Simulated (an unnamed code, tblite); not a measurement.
K2PdC2: GFN1-xTB, run from Python

These are simulated results from tblite 0.8.0, not measurements. The cell began as a database structure and was relaxed with r2SCAN in plane waves (unnamed code). It may be hypothetical. All runs are without spin polarisation.

The symmetry is P-3m1 (No. 164, trigonal); a = 5.110 Å, c = 5.267 Å in the conventional setting, 23.82 Å³ an atom. K has 6 C at 3.00–3.44 Å; Pd has 2 C at 2.00 Å; C has 1 C at 1.26 Å and 1 Pd at 2.00 Å and 6 K at 3.00–3.44 Å.

tblite solves periodic systems at the zone centre alone, so the script builds a cluster of 2×2×2 conventional cells (40 atoms), which folds in a coarse mesh of k points.

Input script:

```python
import json
from ase import Atoms
from ase.build import make_supercell
from ase.units import Bohr, GPa, Hartree
from tblite.interface import Calculator

atoms = Atoms(['K', 'K', 'Pd', 'C', 'C'],
              cell=[[5.10989183, 0.0, 0.0], [-2.55494592, 4.42529614, 0.0], [0.0, 0.0, 5.2672026]],
              scaled_positions=[[0.666666667, 0.333333333, 0.717816947], [0.333333333, 0.666666667, 0.282183053], [0.0, 0.0, 0.0], [0.0, 0.0, 0.619704438], [0.0, 0.0, 0.380295562]],
              pbc=True)
cluster = make_supercell(atoms, [[2, 0, 0], [0, 2, 0], [0, 0, 2]])
calc = Calculator('GFN1-xTB', cluster.numbers, cluster.positions / Bohr, lattice=cluster.cell[:] / Bohr, periodic=cluster.pbc)
calc.set('temperature', 0.02 / Hartree)
calc.set('max-iter', 150)
res = calc.singlepoint()
levels = res.get('orbital-energies') * Hartree
nv = round(res.get('orbital-occupations').sum() / 2)
cells = len(cluster) // len(atoms)
out = {'energy_per_cell': res.get('energy') * Hartree / cells, 'homo': levels[nv - 1], 'lumo': levels[nv],
       'stress': (-res.get('virial') * Hartree / cluster.get_volume() / GPa).tolist(), 'charges': res.get('charges')[:len(atoms)].tolist(), 'electrons': 2 * nv / cells}
json.dump(out, open('results.json', 'w'))
for key, value in out.items():
    print(key, value)
```

Command: `python run.py`.

Output:

```
------------------------------------------------------------
  cycle        total energy    energy error   density error
------------------------------------------------------------
      1     -74.53679362121  -7.5079022E+01   9.5825959E-01
      2     -64.38860661441   1.0148187E+01   6.0490899E-01
      3      710.5754870739   7.7496409E+02   1.9287831E+00
      4     -73.40560417460  -7.8398109E+02   1.1399156E-01
      5     -74.22749428342  -8.2189011E-01   8.0840679E-02
      6     -75.22555993066  -9.9806565E-01   4.2580996E-02
      7     -75.27057035410  -4.5010423E-02   1.4423342E-02
      8     -75.28333784776  -1.2767494E-02   1.2183763E-02
      9     -75.28349853963  -1.6069187E-04   7.0698627E-03
     10     -75.28355775492  -5.9215288E-05   1.9442282E-03
     11     -75.28393247185  -3.7471693E-04   5.3376844E-04
     12     -75.28395962878  -2.7156929E-05   1.3414027E-05
     13     -75.28395965144  -2.2663528E-08   8.7209755E-06
------------------------------------------------------------

energy_per_cell -256.0726109397878
homo 8.604417819041341
lumo 11.023954948453875
stress [[-0.9681686198890576, -0.006167179147350655, 4.544202243169661e-05], [-0.006167179147350632, -0.9752900473173934, 0.00012350111348374747], [4.544202243175662e-05, 0.00012350111348370757, 1.5353875140967959]]
charges [0.4931385959768363, 0.4928036049697832, -0.37417885285428737, -0.3055075869376074, -0.30545794978890517]
electrons 20.0
```

The cycle table is in hartree for the whole cluster, and the lines after it are in eV (the energy for one cell). The printed stress is in GPa and positive in compression, and the pressure is its mean diagonal.

GFN1-xTB gives a gap of 2.42 eV. On the same cell, plane-wave PBE (unnamed code, 6×6×6 k points and the special points) gives a gap of 1.44 eV and r2SCAN a gap of 1.59 eV; on shared hosts these took about 7.1 and 20 core-seconds on the 5-atom cell. Semilocal gaps usually lie below measured ones. xTB was fitted to molecules, so gaps, charges and pressures of solids can be far off, and the gap also depends on the size of the cluster.

The same script was run on cells scaled at fixed shape and fractional coordinates:

```
volume (Å³/atom)  energy (meV/atom)  pressure (GPa, positive in compression)  gap (eV)
           20.96               58.2                                     7.56      2.47
           22.39               12.1                                     3.04      2.45
           23.82                0.0                                    -0.14      2.42
           25.25               10.8                                    -2.40      2.39
           26.68               39.9                                    -4.03      2.35
```

A Birch-Murnaghan fit puts the minimum at 23.78 Å³/atom, 0.2 % below the given cell, with a bulk modulus of 44.7 GPa at fixed shape.

xTB was fitted mostly to molecules, and a small cluster samples few k points, so gaps, pressures and kinks along a curve can be far from a solid's.

The runs are scalar-relativistic, without spin-orbit coupling.
